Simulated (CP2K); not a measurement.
Runs of CP2K 2026.2 on TiAs. It takes space group P6_3/mmc (No. 194, hexagonal). Conventional cell: a = 3.680 Å, b = 3.680 Å, c = 6.024 Å, α = 90.00°, β = 90.00°, γ = 120.00°. As (site symmetry -6m2) has 6 Ti at 2.60 Å as nearest neighbours. Around Ti (site symmetry -3m) lie 6 As at 2.60 Å. The cell is a database's computed one.

```csv
level,potentials or basis,smearing,EPS_DEFAULT,NGRIDS,points a segment of the path (NPOINTS),bands added on the path,CUTOFF of the grids,gap on the mesh (eV),pressure (GPa)
PBEsol,"POTENTIAL_UZH As GTH-PBE-q5, Ti GTH-PBE-q12; TZVP-MOLOPT-PBE-GTH basis",fermi-dirac 0.05 eV,1.0E-9,5,10,4,450 Ry,none,(a)
LDA,"GTH_POTENTIALS As GTH-PADE-q5, Ti GTH-PADE-q12; TZVP-MOLOPT-PBE-GTH basis",fermi-dirac 0.1 eV,1.0E-10,4,8,2,450 Ry,none,-6.3
PBE,"POTENTIAL_UZH As GTH-PBE-q5, Ti GTH-PBE-q12; TZVP-MOLOPT-PBE-GTH basis",fermi-dirac 0.1 eV,1.0E-10,5,10,2,450 Ry,none,2.0
PBE,"POTENTIAL_UZH As GTH-PBE-q5, Ti GTH-PBE-q12; TZVP-MOLOPT-PBE-GTH basis",fermi-dirac 0.1 eV,1.0E-10,5,6,6,450 Ry,none,2.0
r2SCAN,"POTENTIAL_UZH As GTH-SCAN-q5, Ti GTH-SCAN-q12; TZVP-MOLOPT-SCAN-GTH basis",fermi-dirac 0.0259 eV,1.0E-10,5,8,4,675 Ry,none,-0.7
```

Alike in all rows: task band structure; no spin polarisation; cell as given; k mesh 8 × 8 × 5.

Question: Estimate the missing entries.

Answer: (a) -1.5.

Caveats: the basis of atomic orbitals isn't converged, which shifts pressures, moduli and gaps; the potentials were made for another functional, which shifts forces and pressure (some runs).

A k mesh can miss the band edges, and the runs leave out spin-orbit coupling on As.

A gap of «none» marks a metal or a gap under the smearing width.

Wall time of the runs with 4 atoms in the input: PBEsol band structure, 52 s; LDA band structure, 58 s; PBE band structure (2 runs), 58 to 60 s each; r2SCAN band structure, 2.8 min. They ran on one thread of Arm Neoverse V2. Launch command: `OMP_NUM_THREADS=1 cp2k.psmp -i tias_bands.inp -o tias_bands.out`. This isn't a like-for-like benchmark. The hosts were shared with other jobs, which can slow a run.
